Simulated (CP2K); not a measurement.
Crystal: Zr.

```xyz
1
Lattice="3.1350 0.0000 0.0000 -1.0450 2.9557 0.0000 -1.0450 -1.4779 2.5597" Properties=species:S:1:pos:R:3 pbc="T T T"
Zr    0.0000    0.0000    0.0000
```

This isn't the form of Zr at room conditions, which is hcp.

Base run:

```yaml
Program: CP2K 2026.2
Functional: PBE
Potentials_or_basis: POTENTIAL_UZH Zr GTH-PBE-q12; TZVP-MOLOPT-PBE-GTH basis
Density_cutoff: 6123 eV
k_mesh: 10 × 10 × 10
Occupations: fermi-dirac, width 0.05 eV
Spin: no spin polarisation
```

Its results: band gap on the k mesh none (metal or under the smearing width); pressure -3.1 GPa.

**Question.** The run is repeated on the same cell with these changes: functional from PBE to PBEsol; occupations from fermi-dirac, width 0.05 eV to fermi-dirac, width 0.01 eV. What comes out?

**Answer.** Band gap on the k mesh none (metal or under the smearing width); pressure -6.9 GPa.

Caveats: the basis of atomic orbitals isn't converged, which shifts pressures, moduli and gaps; the potentials were made for another functional, which shifts forces and pressure (some runs).

Wall time of the runs: PBE band structure, 53 s; PBEsol band structure, 54 s. They ran on 2 threads of Arm Neoverse V2. Launch command: `OMP_NUM_THREADS=2 cp2k.psmp -i zr_bands.inp -o zr_bands.out`. The times give a sense of scale, and aren't a controlled comparison. The hosts were shared with other jobs.
